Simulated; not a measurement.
The cell is the one relaxed in the Materials Project (mp-682), not relaxed further here; entries there can be hypothetical.

Input and log of a run on NaF: DFT, LDA, all-electron LAPW, scalar-relativistic.

```yaml
crystal:
  lattice:
    - [0.0, 2.2858943317, 2.2858943317]
    - [2.2858943317, 0.0, 2.2858943317]
    - [2.2858943317, 2.2858943317, 0.0]
  atoms:
    - { symbol: Na, position: [0.0, 0.0, 0.0] }
    - { symbol: F, position: [0.5, 0.5, 0.5] }
kpoints:
  mp_grid: { grid: [10, 10, 10] }
  band_path:
    path:
      - [0.0, 0.0, 0.0]
      - [0.5, 0.0, 0.5]
      - [0.625, 0.25, 0.625]
      - [0.375, 0.375, 0.75]
      - [0.0, 0.0, 0.0]
      - [0.5, 0.5, 0.5]
      - [0.5, 0.25, 0.75]
      - [0.5, 0.0, 0.5]
    npoints: 8
scf:
  occupations: { method: fermi_dirac, width: 0.03 }
hamiltonian:
  xc: lda
  pseudopotentials: { kind: all_electron, lapw: { basis_error: 0.00025 } }
output:
  forces: true
  stress: true
  eigenvalues: true
  populations: true
  dos: { projected: true, de: 0.2, e_range: [-14, 8] }
```

The log:

```
Na: projections on atomic orbitals take those of the free atom 1s2 2s2 2p6 3s1, of charge +0.00 (hamiltonian.pseudopotentials.projection_atoms)
F: projections on atomic orbitals take those of the free atom 1s2 2s2 2p5, of charge +0.00 (hamiltonian.pseudopotentials.projection_atoms)
LAPW: plane waves up to 9.109 Å⁻¹, error target 2.5e-4 eV per atom; small_component_spin mean_spin; F in spheres of 1.138 Å, 7 of its electrons in bands, Dirac shells []; Na in spheres of 1.148 Å, 9 of its electrons in bands, Dirac shells []
Engine: dft
Pseudopotentials: kind: all_electron
Pseudopotential: Na, LAPW, valence charge 9, Koelling and Harmon's equation, gaussian nucleus
Pseudopotential: F, LAPW, valence charge 7, Koelling and Harmon's equation, gaussian nucleus
Functional definition: SPW92
  exchange = slater_x
  correlation = pw_c
Crystal: 2 atoms, lattice volume = 23.889 Å³
Basis set: ecut = 316.1105600444616 eV, 307 PW (Γ), exchange–correlation at level 2
Bands: 12, of which v1, the nominal top of the filled ones, is band 8 counted from 1 (7 counted from 0)
Symmetry: 48 space group operations
Space group: Fm-3m (ITA 225), of the structure as read, at distance tolerance 2.9e-5 Å
k-points: 47 of 1000
Non-local potential: Na, projectors of the file, none
Non-local potential: F, projectors of the file, none
Initial density: superposition of atomic densities (chi_scale 0.1, normalization cell, long waves kept (reshape's long-wave potential 0.00 eV rms))
Initial wavefunctions: plane waves of lowest kinetic energy (no species holds an atomic orbital)
Functional: x = slater, c = lda
iter 1 solved again at ethr=4.72e-3 eV; its pass at ethr=1.00e-1 eV (dr2=7.55e-1 eV) is discarded
SCF iter   1: F=—  HF=-7108.109875 eV  |F-HF|=—  |Δ(HF+E_count)|=         —  Δρ=5.07e-2  dr2=7.54e-1  ethr=4.72e-3  ⟨swp⟩=2.0  Hψ=3625  notcnv=0
preconditioner: auto → none  [insulator: Δε(μ)=8.338 eV  Ē_g=26.757 eV  σ=0.030 eV  W_gap=1.00  n_scr=8 (ndim 8)  ℏωp=28.4 eV  f_vac=0.000  D(μ)=0.00/eV (n_scr^D=0)  ε∞_Penn≈2.1]
iter 2 solved again at ethr=1.73e-5 eV; its pass at ethr=4.71e-3 eV (dr2=2.77e-3 eV) is discarded
SCF iter   2: F=—  HF=-7107.452642 eV  |F-HF|=—  |Δ(HF+E_count)|=   6.57e-1  Δρ=5.92e-3  dr2=2.76e-3  ethr=1.73e-5  ⟨swp⟩=2.8  Hψ=3115  notcnv=0  defer=1
SCF iter   3: F=—  HF=-7107.282253 eV  |F-HF|=—  |Δ(HF+E_count)|=   1.70e-1  Δρ=1.04e-2  dr2=3.33e-2  ethr=1.72e-5  ⟨swp⟩=3.0  Hψ=1951  notcnv=0
SCF iter   4: F=—  HF=-7107.271563 eV  |F-HF|=—  |Δ(HF+E_count)|=         —  Δρ=3.87e-4  dr2=1.18e-5  ethr=1.72e-5  ⟨swp⟩=3.0  Hψ=1828  notcnv=0
the basis was enlarged: its passes take 38.0 KiB over the memory plan, 1 of 1 planned eigensolver slots
SCF iter   5: F=—  HF=-7107.271417 eV  |F-HF|=—  |Δ(HF+E_count)|=   1.47e-4  Δρ=1.08e-4  dr2=1.67e-6  ethr=7.34e-8  ⟨swp⟩=3.0  Hψ=1646  notcnv=0
SCF iter   6: F=—  HF=-7107.271419 eV  |F-HF|=—  |Δ(HF+E_count)|=   2.35e-6  Δρ=1.06e-4  dr2=3.35e-6  ethr=1.05e-8  ⟨swp⟩=3.0  Hψ=1618  notcnv=0
SCF iter   7: F=—  HF=-7107.271417 eV  |F-HF|=—  |Δ(HF+E_count)|=   2.03e-6  Δρ=3.25e-5  dr2=3.16e-7  ethr=1.05e-8  ⟨swp⟩=2.0  Hψ=1504  notcnv=0
SCF iter   8: F=-7107.271417 eV  HF=-7107.271417 eV  |F-HF|=1.56e-8  |Δ(HF+E_count)|=   1.98e-7  Δρ=5.28e-6  dr2=8.33e-9  ethr=1.97e-9  ⟨swp⟩=2.0  Hψ=1504  notcnv=0
SCF 1 converged in 8 iterations: F = -7107.271417 eV  dr2 = 8.33e-9
NSCF: frozen V_eff on 57 k-points
SCF converged after 8 iterations
Free energy (F): -7107.271417 eV
Harris-Foulkes:  -7107.271417 eV  (|F-HF|=1.56e-8)
Internal energy: -7107.271417 eV  (E = F + TS)
E sigma→0 (E₀):  -7107.271417 eV
Fermi energy:    3.802889 eV
--- Per-component energies (eV) ---
  E_band       = -235.397013
  E_kinetic    = 7096.280840
  E_xc         = -640.238718
  E_electrostatic = -13563.313538  (all electrons and nuclei)
  E_smearing   = -0.000000  (= −TS)
  E_closure    = 0.000000  (closes the sum)
  E_atoms      = -7097.938389  (free atoms, spherical and without spin; not in F)
  Σ components = -7107.271417   (vs F -7107.271417, Δ=0.00e0)
  Basis errors (estimates in eV, not in F): energy 8.5e-5 per atom: plane waves 7.7e-5 (4.1e-5 summed), levels above the bands 3.2e-239, relativity 3.1e-9, radial functions 7.9e-6, core shells 1.2e-8; eigenvalues (radial functions only) 2.0e-6; not estimated: angular momenta, meshes, grids; target (lapw.basis_error) 2.5e-4; muffin-tin radii F 1.138 Å, Na 1.148 Å
--- Forces (eV/Å), atoms counted from 1 ---
  atom   1  Na     0.00000000    -0.00000000     0.00000000
  atom   2  F     -0.00000000     0.00000000     0.00000000
  max |Σ_I F_I| component: 1.36e-29 eV/Å
--- Stress (GPa, compression-positive) ---
       -2.483835      -0.000000       0.000000
       -0.000000      -2.483835       0.000000
        0.000000       0.000000      -2.483835
  P = ⅓ Tr σ = -2.4838 GPa (-24.838 kbar)
--- Band table (eV; the first three rows and the last of 47) ---
  k-point 0: bands = ["-45.5479", "-18.1701", "-17.9942", "-17.9942", "-17.9942", "0.6692", "0.6692", "0.6692", "6.8533", "19.4988", "19.4988", "19.4988"]
  k-point 1: bands = ["-45.5462", "-18.3706", "-17.9956", "-17.9956", "-17.7791", "0.4505", "0.6411", "0.6411", "7.2271", "18.1970", "19.6659", "19.6659"]
  k-point 2: bands = ["-45.5418", "-18.6011", "-17.9992", "-17.9992", "-17.5098", "-0.0485", "0.5685", "0.5685", "8.1771", "16.4322", "20.0910", "20.0910"]
  k-point 46: bands = ["-45.5246", "-18.4556", "-18.1291", "-18.0958", "-17.4442", "-0.4292", "-0.1371", "0.0565", "13.7258", "13.7515", "15.6765", "18.0236"]
--- Löwdin populations: 2 sites ---
  site symbol       q [e]
     0     Na     10.2269
     1      F      9.7228
  spilling = 0.002516 (of n_electrons = 20.000000)
```

The run behind this (2 atoms in its input) took 6.5 s on one thread (processor not recorded). The program was a development build.
